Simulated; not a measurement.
**Varying the input for SrIrO3**

The reference input for the program (plane-wave DFT with PAW):

```yaml
crystal:
  lattice:
    - [3.998048, 0.0, 0.0]
    - [0.0, 3.998048, 0.0]
    - [0.0, 0.0, 3.998048]
  atoms:
    - { symbol: Sr, position: [0.0, 0.0, 0.0] }
    - { symbol: Ir, position: [0.5, 0.5, 0.5], spin: 1.0 }
    - { symbol: O, position: [0.5, 0.5, 0.0] }
    - { symbol: O, position: [0.5, 0.0, 0.5] }
    - { symbol: O, position: [0.0, 0.5, 0.5] }
basis:
  ecutwfc: 420
kpoints:
  mp_grid: { grid: [4, 4, 4] }
hamiltonian:
  xc: pbe
scf:
  occupations: { method: gaussian, width: 0.1 }
  lower_state_search: "off"
output:
  forces: true
  stress: true
  eigenvalues: true
  populations: true
magnetization:
  spin_polarized: true
```

Command:

```bash
dft run input.yaml --threads 1 --pin off --max-ram 1331MiB --backend cpu --events-out ev --progress --plain --runs-dir out
```

The run converges in 12 SCF iterations on 10 irreducible k-points: pressure 0.62 GPa, no gap, cell moment 1.03 μB.

These settings were drawn at random to show what each does; none of the numbers is a converged property of the crystal. Each trial's input is given as a difference from the reference's; energies are extrapolated to zero smearing where there is one, and pressure is positive in compression. Charged cells sit in a uniform background, and their pressures hang on that convention.

Trial 1:

```diff
 crystal:
   atoms:
-    - { symbol: Ir, position: [0.5, 0.5, 0.5], spin: 1.0 }
+    - { symbol: Ir, position: [0.5, 0.5, 0.5] }
+total_charge: 0.1
 basis:
+  precision: f64
 scf:
-  lower_state_search: "off"
 output:
-  populations: true
-magnetization:
-  spin_polarized: true
```

The run converges in 8 SCF iterations on 10 irreducible k-points: pressure 0.48 GPa (with the neutralising background of the charged cell), no gap.

Trial 2:

```diff
 basis:
-  ecutwfc: 420
+  ecutwfc: "12 Ha"
 hamiltonian:
+  hubbard:
+    sites: [{ species: Ir, l: d, u: 7.0, j: 0.79 }]
+    projectors: ortho-atomic
 scf:
+  n_extra_bands: 5
```

The run converges in 20 SCF iterations on 10 irreducible k-points: pressure 1.20 GPa, no gap, cell moment 0.99 μB. It warns that the cutoff lies under the recommended one, 420 eV for these potentials; that the count of filled bands differs between k-points. Under a U the state reached may not be the lowest.

Trial 3:

```diff
+total_charge: -0.1
 kpoints:
-  mp_grid: { grid: [4, 4, 4] }
+  mp_grid: { grid: [1, 1, 1] }
 hamiltonian:
-  xc: pbe
+  xc: pbesol
 scf:
+  mixing: { beta: 0.69, ndim: 6 }
+  initial_density: { chi_scale: 0, normalization: atom }
+  max_iter: 67
```

The run converges in 19 SCF iterations on 1 irreducible k-point: pressure 4.75 GPa (with the neutralising background of the charged cell), no gap, cell moment 1.22 μB.

Trial 4:

```diff
 kpoints:
-  mp_grid: { grid: [4, 4, 4] }
+  mp_grid: { grid: [2, 2, 2] }
```

The run converges in 52 SCF iterations on 4 irreducible k-points: energy 192 meV per atom above the reference, pressure 8.77 GPa, no gap, cell moment 2.25 μB.

Trial 5:

```diff
 crystal:
   atoms:
-    - { symbol: Ir, position: [0.5, 0.5, 0.5], spin: 1.0 }
+    - { symbol: Ir, position: [0.5, 0.5, 0.5], spin: 2.0 }
 kpoints:
-  mp_grid: { grid: [4, 4, 4] }
+  mp_grid: { kspacing: 1.4 }
 hamiltonian:
+  dispersion: d3bj
 scf:
-  occupations: { method: gaussian, width: 0.1 }
+  occupations: { method: fermi_dirac, width: "300 K" }
+accuracy: low
```

The run converges in 18 SCF iterations on 4 irreducible k-points: pressure 6.50 GPa, no gap, cell moment 2.25 μB.

Trial 6:

```diff
 basis:
-  ecutwfc: 420
+  ecutwfc: "13 Ha"
 scf:
+  eigensolver: { kind: davidson, full_accuracy: true }
+  max_iter: 65
```

The run converges in 14 SCF iterations on 10 irreducible k-points: energy 48.0 meV per atom above the reference, pressure 0.76 GPa, no gap, cell moment 1.03 μB. It warns that the cutoff lies under the recommended one, 420 eV for these potentials.

Trial 7:

```diff
 hamiltonian:
+  dispersion: d3bj
```

The run converges in 12 SCF iterations on 10 irreducible k-points: pressure -2.52 GPa, no gap, cell moment 1.03 μB.

Trial 8:

```diff
 basis:
-  ecutwfc: 420
+  ecutwfc: 520
 kpoints:
-  mp_grid: { grid: [4, 4, 4] }
+  mp_grid: { grid: [2, 2, 2] }
 hamiltonian:
+  hubbard: { sites: [{ species: Ir, l: d }] }
 scf:
+  max_iter: 73
 output:
-  stress: true
+  stress: false
+accuracy: medium
```

The program refuses the input:

```text
Error: inconsistent input (hamiltonian.hubbard.sites[].u_eff, hamiltonian.hubbard.sites[].u, hamiltonian.hubbard.sites[].exx): hamiltonian.hubbard: each entry needs `u_eff:` (Dudarev), `u:` and optionally `j:` (Liechtenstein), or `exx:` (on-site exact exchange)
```

Next try, with these keys changed back:

```diff
 hamiltonian:
-  hubbard: { sites: [{ species: Ir, l: d }] }
```

The run converges in 54 SCF iterations on 4 irreducible k-points: energy 188 meV per atom above the reference, no gap, cell moment 2.25 μB.

Wall time of the runs with 5 atoms in the input, where recorded: PBEsol single point, 2.9 s; PBE+D3(BJ) single point (2 runs), 4.1 to 7 s each; PBE+U single point, 6.8 s; PBE single point (5 runs), 3.4 to 18 s each. They ran on one thread (processor not recorded). Each time covers all that its run computed. The program was a development build.
